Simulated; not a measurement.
**Sc$_{2}$CO: what symmetry allows forces and stress to be**

```
CELL_PARAMETERS angstrom
1.70061 0.98185 5.07243
-1.70061 0.98185 5.07243
0.00000 -1.96370 5.07243
ATOMIC_POSITIONS crystal
Sc 0.25139 0.25139 0.25139
Sc 0.76005 0.76005 0.76005
C 0.48367 0.48367 0.48367
O 0.00489 0.00489 0.00489
```

Method: DFT PBE, scalar-relativistic, plane waves, PAW.

Settings: cutoff 420 eV, Γ-centred mesh 15×15×15 on the computed 4-atom cell, Gaussian smearing of 0.10 eV; no spin polarisation.

This distorted cell has space group R3m, with 6 operations.

**Question.** Without a calculation: in which directions can each atom feel a force?

**Answer.** A force must be left unchanged by every operation that keeps its atom in place, so it lies in the space that those operations leave fixed. Atoms that the group maps onto each other feel forces of one size.
```
atom site symmetry operations at the site equivalent to atom allowed force (Cartesian)
 Sc1             3m                       6                   1   along (0.00, 0.00, 1.00)
 Sc2             3m                       6                   2   along (0.00, 0.00, 1.00)
  C3             3m                       6                   3   along (0.00, 0.00, 1.00)
  O4             3m                       6                   4   along (0.00, 0.00, 1.00)
```

That leaves 4 independent force components of 12, tied by 1 condition that the forces sum to zero, so 3 remain. A relaxation in this cell that keeps the symmetry moves the atoms in these directions alone.

**Question.** And the stress tensor?

**Answer.** It must be invariant under the point group, which leaves 2 independent components: yz, xz, xy vanish; xx = yy.

**Question.** Do the computed values obey this?

**Answer.** Yes. Forces (eV/Å):
```
Sc1  0.000  0.000 -0.097
Sc2  0.000  0.000 -1.927
C3   0.000  0.000  3.922
O4   0.000  0.000 -1.898
```

Stress (GPa, compression positive, xx yy zz yz xz xy): -8.30 -8.30 4.76 0.00 0.00 0.00. The program imposes the same operations on density, forces and stress, so this confirms the analysis and is no independent test of the calculation.

The PBE single point behind this (4 atoms in its input) took 53 s on one thread (processor not recorded). The command was `dft run input.yaml --threads 1 --pin off --max-ram 1331MiB --backend cpu --events-out ev --progress --plain --runs-dir out`. The program was a development build.
